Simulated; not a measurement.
VH₂: a stuck magnetic SCF

We look at VH₂: a measured crystal structure (space group Fm-3m, primitive cell doubled), with 6 atoms per cell. The computed pressure is over 10 GPa in size, so the cell is far from the computed equilibrium volume (the chosen U may not suit it). Source: COD entry 1538936; it may be a high-temperature, high-pressure or metastable form.

```yaml
crystal:
  lattice:
    - [-2.13550, -2.13550, -4.27100]
    - [2.13550, -2.13550, 0.00000]
    - [-2.13550, -2.13550, 0.00000]
  atoms:
    - { symbol: V, position: [0.00000, 0.00000, 0.00000] }
    - { symbol: V, position: [0.50000, 0.50000, 0.00000] }
    - { symbol: H, position: [0.75000, 0.00000, 0.75000] }
    - { symbol: H, position: [0.25000, 0.50000, 0.75000] }
    - { symbol: H, position: [0.75000, 0.50000, 0.25000] }
    - { symbol: H, position: [0.25000, 0.00000, 0.25000] }
```

Numbers behind element symbols give the atom's place in this list.

Level of theory: DFT, LDA+U, PAW, plane waves, scalar-relativistic.

```yaml
Hubbard_term_Dudarev_form: U − J = 5.5 eV on V d, on Löwdin-orthonormalised all-electron atomic orbitals
Plane-wave_cutoff: 420 eV
k-point_mesh: 5×6×7 (Γ-centred)
Occupations: Gaussian smearing, 0.1 eV
```

Site moments are integrals over atomic spheres and don't add up to the total.

A static U favours moments and orbital order; the result depends on U and need not be the measured state.

The mesh has less symmetry than the lattice, which lowers the symmetry of the run.

Start: parallel moments, Broyden mixing, no switch to direct minimisation [V1 2.00, V2 2.00 μB].

```csv
iteration,Harris–Foulkes energy + 5775 (eV),largest residual (eV),M (μB),absolute moment (μB)
1,0.9489,4.70e+00,4.08,4.25
2,1.4253,1.29e+00,4.48,4.69
3,1.1438,2.81e-01,4.96,5.24
4,0.7948,4.18e-02,4.97,5.26
5,0.5059,3.72e-02,5.16,5.46
6,0.3427,3.35e-03,5.22,5.51
10,0.1074,5.70e-02,5.31,5.61
19,0.0848,3.66e-04,5.62,5.92
28,0.0879,7.89e-05,5.66,5.97
37,0.0854,1.11e-04,5.69,6.00
46,0.0843,1.86e-04,5.69,6.00
55,0.0886,1.34e-04,5.67,5.98
64,0.0892,1.73e-04,5.66,5.97
73,0.0901,1.99e-04,5.66,5.97
82,0.0849,1.34e-04,5.69,6.00
91,0.0902,1.86e-04,5.66,5.97
96,0.0911,3.15e-04,5.66,5.97
97,0.0818,2.51e-04,5.69,6.00
98,0.0823,2.66e-04,5.70,6.00
99,0.0859,5.16e-05,5.68,5.99
100,0.0928,2.61e-04,5.65,5.96
```

The run ends with: did not converge after 100 iterations: onsite_residual = 9.28e-4 (threshold 1.00e-7), under the density mixer `broyden` [...]

**Question.** Why is there no result, and which other start gives one?

**Answer.** The residual first falls (from 4.7e+00 eV) and then wanders between 5e-05 and 3e-03 eV without settling. Other starts of the same cell converge: a moment on one site alone, plain SCF [V2 2.00 μB] in 20 iterations (antiferromagnetic, the lowest found); whole orbital fillings typed, random choice 2 of orbitals (V1 4 up 0 down, V2 1 up 3 down), symmetry off, plain SCF [spin density started apart from these, at V1 2.00, V2 -2.00 μB] in 92 iterations (ferrimagnetic, 79.2 meV/atom above the lowest found); parallel moments, default search for lower states [V1 2.00, V2 2.00 μB] in 97 iterations (ferromagnetic, 94.9 meV/atom above the lowest found).

Cost: 4 timed runs behind this (inputs of 6 atoms; 1 unconverged or failed) lasted 12 s to 3.8 min of wall time each, on 2 threads of Arm Neoverse V1. Launch command: `dft run input.yaml --threads 2 --pin off --max-ram 5120MiB --backend cpu --events-out ev --progress --plain --runs-dir out`. The hosts were shared with other jobs. The program was a development build.
